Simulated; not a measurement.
**Bands of BaCd**

```yaml
crystal:
  lattice:
    - [4.25197, 0.00000, 0.00000]
    - [0.00000, 4.25197, 0.00000]
    - [0.00000, 0.00000, 4.25197]
  atoms:
    - { symbol: Ba, position: [0.00000, 0.00000, 0.00000] }
    - { symbol: Cd, position: [0.50000, 0.50000, 0.50000] }
```

Atoms are numbered in the order listed.

Structure from Materials Project entry mp-527 (possibly hypothetical), not relaxed further.

Spin–orbit coupling is left out, though it moves levels of the heavy atoms by tenths of an eV or more.

All numbers below come from DFT, PBEsol, all-electron LAPW, scalar-relativistic.

The runs use a Γ-centred 9×9×9 k mesh, Fermi–Dirac smearing of 0.08 eV, basis error target 1 meV/atom, no spin polarisation.

Points in fractions of the reciprocal vectors of this cell: Γ (0, 0, 0), X (0, 0.5, 0), M (0.5, 0.5, 0), R (0.5, 0.5, 0.5). The path joins them by straight lines in the order Γ–X–M–Γ–R–X–R–M; legs that retrace an earlier one aren't tabulated. Energies are in eV from the Fermi level.

Task: Metal or insulator at this level of theory?

Result: No gap opens: metallic or semimetallic.

Task: Tabulate bands 21 to 26, counted from the lowest band of the run, along the path.

Result: 
```json
{"k (1/Å)": "0.00", "point": "Γ", "band 21": "-8.45", "band 22": "-5.11", "band 23": "0.65", "band 24": "0.65", "band 25": "3.47", "band 26": "3.47"}
{"k (1/Å)": "0.11", "point": "", "band 21": "-8.45", "band 22": "-5.05", "band 23": "0.64", "band 24": "0.66", "band 25": "3.25", "band 26": "3.25"}
{"k (1/Å)": "0.21", "point": "", "band 21": "-8.45", "band 22": "-4.87", "band 23": "0.54", "band 24": "0.71", "band 25": "2.84", "band 26": "2.84"}
{"k (1/Å)": "0.32", "point": "", "band 21": "-8.45", "band 22": "-4.60", "band 23": "0.20", "band 24": "0.78", "band 25": "2.43", "band 26": "2.43"}
{"k (1/Å)": "0.42", "point": "", "band 21": "-8.45", "band 22": "-4.23", "band 23": "-0.37", "band 24": "0.87", "band 25": "2.08", "band 26": "2.08"}
{"k (1/Å)": "0.53", "point": "", "band 21": "-8.43", "band 22": "-3.81", "band 23": "-1.02", "band 24": "0.95", "band 25": "1.82", "band 26": "1.82"}
{"k (1/Å)": "0.63", "point": "", "band 21": "-8.42", "band 22": "-3.37", "band 23": "-1.61", "band 24": "1.02", "band 25": "1.65", "band 26": "1.65"}
{"k (1/Å)": "0.74", "point": "X", "band 21": "-8.41", "band 22": "-3.13", "band 23": "-1.91", "band 24": "1.04", "band 25": "1.60", "band 26": "1.60"}
{"k (1/Å)": "0.84", "point": "", "band 21": "-8.41", "band 22": "-3.14", "band 23": "-1.83", "band 24": "1.09", "band 25": "1.51", "band 26": "1.64"}
{"k (1/Å)": "0.95", "point": "", "band 21": "-8.41", "band 22": "-3.17", "band 23": "-1.61", "band 24": "1.24", "band 25": "1.30", "band 26": "1.77"}
{"k (1/Å)": "1.06", "point": "", "band 21": "-8.40", "band 22": "-3.21", "band 23": "-1.26", "band 24": "1.05", "band 25": "1.44", "band 26": "1.98"}
{"k (1/Å)": "1.16", "point": "", "band 21": "-8.39", "band 22": "-3.26", "band 23": "-0.83", "band 24": "0.83", "band 25": "1.57", "band 26": "2.27"}
{"k (1/Å)": "1.27", "point": "", "band 21": "-8.37", "band 22": "-3.30", "band 23": "-0.34", "band 24": "0.66", "band 25": "1.51", "band 26": "2.60"}
{"k (1/Å)": "1.37", "point": "", "band 21": "-8.36", "band 22": "-3.33", "band 23": "0.16", "band 24": "0.56", "band 25": "1.21", "band 26": "2.92"}
{"k (1/Å)": "1.48", "point": "M", "band 21": "-8.36", "band 22": "-3.35", "band 23": "0.53", "band 24": "0.53", "band 25": "0.91", "band 26": "3.08"}
{"k (1/Å)": "1.63", "point": "", "band 21": "-8.36", "band 22": "-3.33", "band 23": "0.01", "band 24": "0.55", "band 25": "1.38", "band 26": "2.84"}
{"k (1/Å)": "1.78", "point": "", "band 21": "-8.39", "band 22": "-3.38", "band 23": "-0.43", "band 24": "0.60", "band 25": "1.72", "band 26": "2.50"}
{"k (1/Å)": "1.93", "point": "", "band 21": "-8.42", "band 22": "-3.68", "band 23": "-0.36", "band 24": "0.64", "band 25": "1.76", "band 26": "2.32"}
{"k (1/Å)": "2.07", "point": "", "band 21": "-8.44", "band 22": "-4.17", "band 23": "0.14", "band 24": "0.67", "band 25": "1.67", "band 26": "2.37"}
{"k (1/Å)": "2.22", "point": "", "band 21": "-8.44", "band 22": "-4.65", "band 23": "0.60", "band 24": "0.67", "band 25": "1.92", "band 26": "2.65"}
{"k (1/Å)": "2.37", "point": "", "band 21": "-8.45", "band 22": "-4.99", "band 23": "0.65", "band 24": "0.66", "band 25": "2.79", "band 26": "3.12"}
{"k (1/Å)": "2.52", "point": "Γ", "band 21": "-8.45", "band 22": "-5.11", "band 23": "0.65", "band 24": "0.65", "band 25": "3.47", "band 26": "3.47"}
{"k (1/Å)": "2.71", "point": "", "band 21": "-8.45", "band 22": "-4.93", "band 23": "0.67", "band 24": "0.67", "band 25": "2.50", "band 26": "3.25"}
{"k (1/Å)": "2.89", "point": "", "band 21": "-8.45", "band 22": "-4.45", "band 23": "0.71", "band 24": "0.71", "band 25": "1.45", "band 26": "2.71"}
{"k (1/Å)": "3.07", "point": "", "band 21": "-8.45", "band 22": "-3.84", "band 23": "0.57", "band 24": "0.57", "band 25": "0.99", "band 26": "2.37"}
{"k (1/Å)": "3.25", "point": "", "band 21": "-8.42", "band 22": "-3.29", "band 23": "0.06", "band 24": "0.06", "band 25": "1.21", "band 26": "2.67"}
{"k (1/Å)": "3.44", "point": "", "band 21": "-8.39", "band 22": "-2.80", "band 23": "-0.52", "band 24": "-0.52", "band 25": "1.18", "band 26": "3.26"}
{"k (1/Å)": "3.62", "point": "", "band 21": "-8.36", "band 22": "-2.19", "band 23": "-0.92", "band 24": "-0.92", "band 25": "-0.04", "band 26": "4.23"}
{"k (1/Å)": "3.80", "point": "R", "band 21": "-8.35", "band 22": "-1.47", "band 23": "-1.06", "band 24": "-1.06", "band 25": "-1.06", "band 26": "4.94"}
{"k (1/Å)": "3.95", "point": "", "band 21": "-8.36", "band 22": "-2.05", "band 23": "-0.97", "band 24": "-0.96", "band 25": "-0.28", "band 26": "4.30"}
{"k (1/Å)": "4.10", "point": "", "band 21": "-8.37", "band 22": "-2.59", "band 23": "-0.71", "band 24": "-0.70", "band 25": "0.85", "band 26": "3.30"}
{"k (1/Å)": "4.25", "point": "", "band 21": "-8.38", "band 22": "-2.94", "band 23": "-0.56", "band 24": "-0.30", "band 25": "2.04", "band 26": "2.65"}
{"k (1/Å)": "4.40", "point": "", "band 21": "-8.39", "band 22": "-3.12", "band 23": "-0.83", "band 24": "0.23", "band 25": "1.98", "band 26": "2.60"}
{"k (1/Å)": "4.55", "point": "", "band 21": "-8.40", "band 22": "-3.17", "band 23": "-1.34", "band 24": "0.82", "band 25": "1.47", "band 26": "2.18"}
{"k (1/Å)": "4.70", "point": "", "band 21": "-8.41", "band 22": "-3.15", "band 23": "-1.75", "band 24": "1.15", "band 25": "1.36", "band 26": "1.76"}
{"k (1/Å)": "4.85", "point": "X", "band 21": "-8.41", "band 22": "-3.13", "band 23": "-1.91", "band 24": "1.04", "band 25": "1.60", "band 26": "1.60"}
{"k (1/Å)": "5.89", "point": "R", "band 21": "-8.35", "band 22": "-1.47", "band 23": "-1.06", "band 24": "-1.06", "band 25": "-1.06", "band 26": "4.94"}
{"k (1/Å)": "6.00", "point": "", "band 21": "-8.35", "band 22": "-1.86", "band 23": "-1.01", "band 24": "-1.01", "band 25": "-0.58", "band 26": "4.36"}
{"k (1/Å)": "6.10", "point": "", "band 21": "-8.35", "band 22": "-2.32", "band 23": "-0.84", "band 24": "-0.84", "band 25": "0.15", "band 26": "3.45"}
{"k (1/Å)": "6.21", "point": "", "band 21": "-8.36", "band 22": "-2.69", "band 23": "-0.59", "band 24": "-0.59", "band 25": "0.96", "band 26": "2.60"}
{"k (1/Å)": "6.31", "point": "", "band 21": "-8.36", "band 22": "-2.98", "band 23": "-0.26", "band 24": "-0.26", "band 25": "1.85", "band 26": "1.89"}
{"k (1/Å)": "6.42", "point": "", "band 21": "-8.36", "band 22": "-3.18", "band 23": "0.09", "band 24": "0.09", "band 25": "1.35", "band 26": "2.79"}
{"k (1/Å)": "6.53", "point": "", "band 21": "-8.36", "band 22": "-3.31", "band 23": "0.40", "band 24": "0.40", "band 25": "1.02", "band 26": "3.22"}
{"k (1/Å)": "6.63", "point": "M", "band 21": "-8.36", "band 22": "-3.35", "band 23": "0.53", "band 24": "0.53", "band 25": "0.91", "band 26": "3.08"}
```

The run behind this (2 atoms in its input) needed 15 s (wall time) on one thread (processor not recorded). Command: `dft run input.yaml --threads 1 --pin off --max-ram 2048MiB --backend cpu --events-out ev --progress --plain --runs-dir out`. The program was a development build.
